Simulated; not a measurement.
## MnRh: predicting SCF behaviour

MnRh is taken as an experimental structure (space group Pm-3m), 2 atoms in the cell. Source: COD entry 1539007; the sample's temperature and pressure aren't taken into account, and it need not be the stable phase.

```
Rh Mn
1.0
     3.05100    0.00000    0.00000
     0.00000    3.05100    0.00000
     0.00000    0.00000    3.05100
Rh Mn
1 1
Direct
  0.50000 0.50000 0.50000
  0.00000 0.00000 0.00000
```

Numbers behind element symbols give the atom's place in this list.

Method: DFT, PBE, PAW, plane waves, scalar-relativistic.

```yaml
plane_wave_cutoff: 420 eV
k_point_mesh: 9×9×9 (Γ-centred)
occupations: Fermi–Dirac smearing, 0.05 eV
spin: collinear, starting moments Rh1 1.00, Mn2 -4.50 μB
```

The total moment includes the space between the atomic spheres.

The starting density is a sum of atomic densities. β is the mixing step of the charge; the magnetisation has a step of its own, which the program sets unless it is named.

Only one magnetic start was run, with no search, so the state need not be the lowest.

Default run: converged in 18 iterations, ferromagnetic, site moments Rh1 -0.51, Mn2 -3.49 μB, total -4.09 μB per cell, no gap on the k-mesh. The search for lower states is off, and runs that name a mixer don't switch to direct minimisation.

Problem. Change to Broyden, β 0.7, preconditioner Kerker scaled by the density of states (limit 80 iterations). Does it converge, and to what?

Solution. Converged in 16 iterations: the same free energy.

Problem. Change to linear mixing, β 0.4, Kerker (limit 80 iterations). Does it converge, and to what?

Solution. Converged in 24 iterations: the same free energy.

Problem. Outcome with cutoff 250 eV (limit 80 iterations)?

Solution. Converged in 16 iterations: free energy shifted by +1437 meV/atom, so these numbers say nothing of the material, pressure 4.0 GPa against -3.2.

Problem. Rank these settings by the iterations they needed, fewest first.
A. Broyden, β 0.7, preconditioner Kerker scaled by the density of states
B. linear mixing, β 0.4, Kerker
C. Broyden, β 0.4, magnetisation mixing 0.1
D. Broyden, β 0.4, magnetisation mixing 1.6

Solution. D (12), A (16), C (18), B (24).

Timing: 6 timed runs behind this (inputs of 2 atoms) needed 1.3 to 3.1 s of wall time each (median 2.6 s), on 2 threads of Intel Xeon Platinum 8488C (Sapphire Rapids). Launch command: `dft run input.yaml --threads 2 --pin off --max-ram 5120MiB --backend cpu --events-out ev --progress --plain --runs-dir out`. The hosts were shared with other jobs. The program was a development build.
